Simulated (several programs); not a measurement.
Antiperovskite Sr3SnO, relaxed with r2SCAN in the unnamed code, was computed with several methods. The symmetry is Pm-3m (No. 221, cubic); a = 5.147 Å in the conventional setting, 27.27 Å³ an atom. Sn has 12 Sr at 3.64 Å; O has 6 Sr at 2.57 Å; Sr has 2 O at 2.57 Å and 4 Sn at 3.64 Å. Note: simulated data, non-magnetic, for a generated structure that need not be the stable one.

```cif
data_structure
_symmetry_space_group_name_H-M 'Pm-3m'
_symmetry_Int_Tables_number 221
_cell_length_a 5.1470
_cell_length_b 5.1470
_cell_length_c 5.1470
_cell_angle_alpha 90.000
_cell_angle_beta 90.000
_cell_angle_gamma 90.000
_cell_volume 136.35
loop_
_atom_site_label
_atom_site_type_symbol
_atom_site_symmetry_multiplicity
_atom_site_Wyckoff_symbol
_atom_site_fract_x
_atom_site_fract_y
_atom_site_fract_z
_atom_site_occupancy
Sn1 Sn 1 a 0.00000 0.00000 0.00000 1
O1 O 1 b 0.50000 0.50000 0.50000 1
Sr1 Sr 3 c 0.50000 0.50000 0.00000 1
```

Gaps and times are for a single point on this cell; volume and bulk modulus come from each method's own relaxation or energy curve at fixed shape. Times are rough, from shared hosts (AMD EPYC 7R43 64-Core Processor; Arm Neoverse V1). PM6 (MOPAC), PM7 (MOPAC) treat a cluster of cells at its zone centre, which samples few k points: where these miss a band edge, the gap comes out too large for that reason alone. Gaps from k meshes are read at a limited set of points (mesh, symmetry points, PBE's band edges), so each method's own least gap may be somewhat smaller. xTB and the PM methods were fitted mostly to molecules, and can miss a solid's gap by electronvolts. Minimal bases can be far off for gaps. Times of the plane-wave ladder aren't listed, since it ran on unlike processors and cards. d marks a direct gap, i an indirect one (no mark: not told apart), a dash a value that wasn't computed or didn't pass its checks.

```tsv
method	kind	gap (eV)	own volume (Å³/atom)	bulk modulus (GPa)	atoms computed	processor time
PBEsol	semilocal	–	26.40	–	5	–
light PBE (260 eV and a coarse mesh)	light plane-wave	overlap 0.10	–	–	5	1.5 s
PM6 (MOPAC)	semi-empirical	2.62	–	–	cluster	–
LDA	semilocal	overlap 0.19	25.36	–	5	–
PM7 (MOPAC)	semi-empirical	2.86	–	–	cluster	–
PBE	semilocal	overlap 0.14	27.68	44	5	–
PBE/SZV (CP2K)	small basis	overlap 0.12	–	–	5	–
r2SCAN	semilocal	0.05 d	27.27	48	5	–
PBE/DZVP (CP2K)	small basis	overlap 0.22	28.05	44	5	–
PBE+SOC	semilocal	0.04 d	–	–	5	–
HSE06	hybrid	0.20 d	–	–	5	–
PBE0	hybrid	0.76 d	–	–	5	–
```

Q: How far from the measured values lie the methods that can be set against them?

A:
- Volume, measured 27.15 Å³ an atom: PBEsol -2.8 %, LDA -6.6 %, PBE +2.0 %, r2SCAN +0.4 %, PBE/DZVP (CP2K) +3.3 %.
The calculations are for a static lattice; samples hold vibrations, temperature and, in optical gaps, excitons. A measured value is shown where most reports agree with it, and only for the quantities listed. Sources: 27.15 Å³ an atom (from the lattice constants; cubic lattice constant of bulk single crystals; “Realization of Epitaxial Thin Films of the Topological Crystalline Insulator Sr3SnO”; literature value for bulk single crystals, cited by the authors; 2020; arxiv:1912.13431).

Only the rows marked +SOC include spin-orbit coupling.
